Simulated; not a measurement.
**YGa2: computed DOS**

```cif
data_structure
_symmetry_space_group_name_H-M 'P6/mmm'
_symmetry_Int_Tables_number 191
_cell_length_a 4.2110
_cell_length_b 4.2110
_cell_length_c 4.1120
_cell_angle_alpha 90.000
_cell_angle_beta 90.000
_cell_angle_gamma 120.000
_cell_volume 63.15
loop_
_atom_site_label
_atom_site_type_symbol
_atom_site_symmetry_multiplicity
_atom_site_Wyckoff_symbol
_atom_site_fract_x
_atom_site_fract_y
_atom_site_fract_z
_atom_site_occupancy
Y1 Y 1 a 0.00000 0.00000 0.00000 1
Ga1 Ga 2 d 0.33333 0.66667 0.50000 1
```

The runs use the primitive cell with vectors (4.211, 0.000, 0.000), (-2.105, 3.647, 0.000), (0.000, 0.000, 4.112) Å, to which the k mesh refers.

Symmetry: P6/mmm, No. 191, hexagonal system. Conventional cell: a = 4.211 Å, b = 4.211 Å, c = 4.112 Å, α = 90.00°, β = 90.00°, γ = 120.00°. Y (site symmetry 6/mmm) has 12 Ga at 3.18 Å as nearest neighbours. Around Ga (site symmetry -6m2) lie 3 Ga at 2.43 Å.

The cell is COD entry 1523309, as deposited and not checked against the literature; nothing was relaxed.

Spin polarisation is left out, and whether a magnetic state lies lower isn't shown here.

Method: DFT, PBE, all-electron LAPW, scalar-relativistic.

Settings: a Γ-centred 11×11×10 k mesh, Fermi–Dirac smearing of 0.03 eV, basis error target 1 meV/atom, no spin polarisation.

States per eV and cell, averaged over 0.6 eV, from -10.0 to 4.2 eV, with energies (bin centres) from the Fermi level; empty bins are left out. The partial columns, the largest 5 alone, are projections on Löwdin-orthogonalised atomic shells (those that the program's projection atoms carry: the occupied ones and, for some elements, an empty d or f shell; other empty shells have no column), summed over atoms of an element. Weights on diffuse s and p shells depend on that basis and aren't pure angular character.

```tsv
E (eV)	total	Y 4d	Ga 4p	Ga 4s	Y 5s	Y 4p
-9.8	0.05	0.00	0.00	0.03	0.02	0.00
-9.2	0.36	0.01	0.06	0.21	0.07	0.00
-8.6	0.71	0.04	0.15	0.44	0.06	0.01
-8.0	0.83	0.08	0.22	0.46	0.03	0.01
-7.4	1.10	0.15	0.31	0.59	0.02	0.02
-6.8	0.28	0.04	0.08	0.14	0.00	0.00
-6.2	0.43	0.06	0.18	0.17	0.01	0.00
-5.6	0.78	0.10	0.35	0.31	0.01	0.01
-5.0	0.58	0.08	0.26	0.22	0.00	0.01
-4.4	0.44	0.07	0.20	0.15	0.00	0.00
-3.8	0.62	0.09	0.36	0.12	0.04	0.00
-3.2	0.72	0.10	0.46	0.09	0.04	0.01
-2.6	1.39	0.21	0.97	0.10	0.07	0.02
-2.0	1.55	0.32	1.08	0.08	0.04	0.02
-1.4	1.80	0.43	1.26	0.04	0.03	0.02
-0.8	2.04	0.83	1.14	0.02	0.02	0.02
-0.2	1.51	0.87	0.59	0.02	0.01	0.00
0.4	1.09	0.75	0.29	0.02	0.00	0.00
1.0	0.42	0.29	0.10	0.02	0.00	0.00
1.6	1.61	0.87	0.37	0.27	0.04	0.00
2.2	2.02	1.16	0.41	0.32	0.04	0.00
2.8	2.36	1.51	0.37	0.26	0.12	0.00
3.4	3.47	2.36	0.48	0.29	0.21	0.00
4.0	3.61	2.38	0.54	0.27	0.31	0.00
```

(1) Which of the resolved shells contributes most within 0.3 eV of the Fermi level?

(2) Where is the centre of the filled Y 4d states between -14 eV and the top of the filled states?

## Answers

(1) Y 4d, with 63 % of all states there; Ga 4p follows with 32 %.

(2) -2.28 eV from the Fermi level.

The run behind this (3 atoms in its input) needed 68 s of wall time on one thread of Intel Xeon Platinum 8488C (Sapphire Rapids), with a peak memory of 0.78 GiB. The command was `dft run input.yaml --threads 1 --pin off --max-ram 4096MiB --backend cpu --events-out ev --progress --plain --runs-dir out`. The host was shared with other jobs. The program was a development build.
